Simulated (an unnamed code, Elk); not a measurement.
## Sn: Fourier components of the all-electron density

```
CELL_PARAMETERS angstrom
-2.91585 2.91585 1.59065
2.91585 -2.91585 1.59065
2.91585 2.91585 -1.59065
ATOMIC_POSITIONS crystal
Sn 0.00000 0.00000 0.00000
Sn 0.75000 0.25000 0.50000
```

Atom numbers follow the list: Sn1, Sn2.

The conventional cell has a = 5.832 Å, b = 5.832 Å, c = 3.181 Å, α = 90.00°, β = 90.00°, γ = 90.00°. Sn (atom 1) has 6 Sn at 3.02 to 3.18 Å as nearest neighbours.

The cell is COD entry 1534488, as deposited and not checked against the literature; nothing was relaxed.

Spin–orbit coupling is left out, though it moves levels of the heavy atoms by tenths of an eV or more.

Theory: DFT, PBE, all-electron APW+lo, Dirac cores, scalar-relativistic bands in Elk 11.2.3 with local patches.

Numerical set-up: a Γ-centred 10×10×10 k mesh, Fermi–Dirac smearing of 0.0816 eV, R·Kmax = 8 on the mean sphere radius, lmax = 10, no spin polarisation; the unnamed code's LAPW agrees with Elk's plain run of this crystal in finding no gap (where the two part, Elk's levels and gaps are left out).

|F| is in electrons for the cell listed above (2 atoms), for atoms at rest (no thermal factor, no anomalous dispersion); h k l refer to that cell's reciprocal vectors, one member of each set of equal d and |F|.

```tsv
h k l	count	d (Å)	sin θ/λ (1/Å)	F modulus (e)
0 0 1	4	4.1236	0.121	0.00
1 -1 -1	4	2.9159	0.171	83.97
1 0 -1	8	2.7928	0.179	58.74
2 -2 0	4	2.0618	0.243	75.56
0 1 -2	16	2.0169	0.248	?
1 -1 2	8	1.8441	0.271	0.00
1 -2 -1	8	1.6587	0.301	49.11
1 1 -1	2	1.5906	0.314	0.00
0 2 -1	8	1.4841	0.337	65.88
2 -2 2	4	1.4579	0.343	?
2 -3 0	16	1.4418	0.347	45.87
2 0 -2	8	1.3964	0.358	0.02
3 -3 0	4	1.3745	0.364	?
1 -1 3	8	1.3040	0.383	61.51
2 -1 -3	16	1.2924	0.387	43.28
3 -1 -1	8	1.2594	0.397	0.00
3 -1 -2	16	1.2045	0.415	58.74
2 -2 3	8	1.1437	0.437	0.00
3 -2 -3	8	1.0951	0.457	39.17
3 -4 1	16	1.0951	0.457	39.17
```

(1) Fill in the row 0 1 -2.

(2) Fill in the row 3 -3 0.

(3) Fill in the row 2 -2 2.

(4) What is F(000)?

## Answers

(1) |F| = 52.99 e.

(2) |F| = 0.00 e.

(3) |F| = 65.34 e.

(4) The number of electrons in the cell, 100.

Wall times with 2 atoms in the input: unnamed code, 79 s on one thread (processor not recorded). Some hosts were shared, so the times are rough. The unnamed code was a development build.
